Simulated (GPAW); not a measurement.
Runs of GPAW 26.7.0 on MoP. The structure is hexagonal, space group P-6m2 (No. 187). Conventional cell: a = 3.223 Å, b = 3.223 Å, c = 3.191 Å, α = 90.00°, β = 90.00°, γ = 120.00°. Mo (site symmetry -6m2) has 6 P at 2.45 Å as nearest neighbours. P (site symmetry -6m2) is surrounded by 6 Mo at 2.45 Å. 

| task | level | potentials or basis | U | cell | optimizer | fmax | max steps | eigensolver | band path | gap on the mesh (eV) | pressure (GPa) | relaxed volume (Å³/atom) |
| --- | --- | --- | --- | --- | --- | --- | --- | --- | --- | --- | --- | --- |
| relaxation of cell and atoms | AM05 | PAW data sets generated in the run's folder for this functional, pw | - | relaxed | FIRE | 0.02 eV/Å | 40 | - | - | none | -0.1 | 14.06 |
| relaxation of cell and atoms | BLYP+D3 | PAW data sets generated in the run's folder for this functional, pw | - | relaxed | LBFGS | 0.05 eV/Å | 60 | davidson | - | none | -0.2 | 14.63 |
| relaxation of cell and atoms | PBEsol+D4 | PAW data sets generated in the run's folder for this functional, pw | - | relaxed | FIRE | 0.02 eV/Å | 60 | - | - | none | -0.1 | 13.95 |
| band structure | PBE | GPAW PAW data sets (gpaw-data 1.2.1), other valence, pw | - | as given | - | - | - | - | GMKGALHA,LM,KH | - | (a) | - |
| relaxation of cell and atoms | OLYP | PAW data sets generated in the run's folder for this functional, pw | - | relaxed | LBFGS | 0.02 eV/Å | 60 | davidson | - | none | 0.0 | (b) |
| band structure | PBE+U | GPAW PAW data sets (gpaw-data 1.2.1), pw | Mo d U = 4 eV | as given | - | - | - | - | GMKGALHA,LM,KH | - | 2.5 | - |
| relaxation of cell and atoms | BP86+D3 | PAW data sets generated in the run's folder for this functional, pw | - | relaxed | BFGS | 0.05 eV/Å | 40 | - | - | none | 0.2 | 14.07 |

Alike in all rows: no spin polarisation; k mesh 7 × 7 × 6; cutoff (eV) 600; smearing fermi-dirac 0.05 eV.

**Question.** Fill in the values left out.

**Answer.** (a) 6.7; (b) 14.28.

Caveats: the real-space grid changes only in steps as the cell moves (some runs); pairwise dispersion overbinds metals, which lowers pressure and volume (some runs); U without spin polarisation on a metal has little footing (some runs); the U is typed as a test and isn't derived for this compound (some runs).

A k mesh can miss the band edges, and the runs leave out spin-orbit coupling on Mo.

A gap of «none» marks a metal or a gap under the smearing width.

The runs don't all hold the same shells in valence.

Wall time of the runs with 2 atoms in the input: PBE band structure, 22 s; PBE+U band structure, 29 s; BP86+D3 cell relaxation, 30 s; BLYP+D3 cell relaxation, 42 s; OLYP cell relaxation, 46 s; AM05 cell relaxation, 74 s; PBEsol+D4 cell relaxation, 1.7 min. They ran on one thread of Arm Neoverse V1 or Arm Neoverse V2. The times give a sense of scale, and aren't a controlled comparison. The hosts were shared with other jobs.
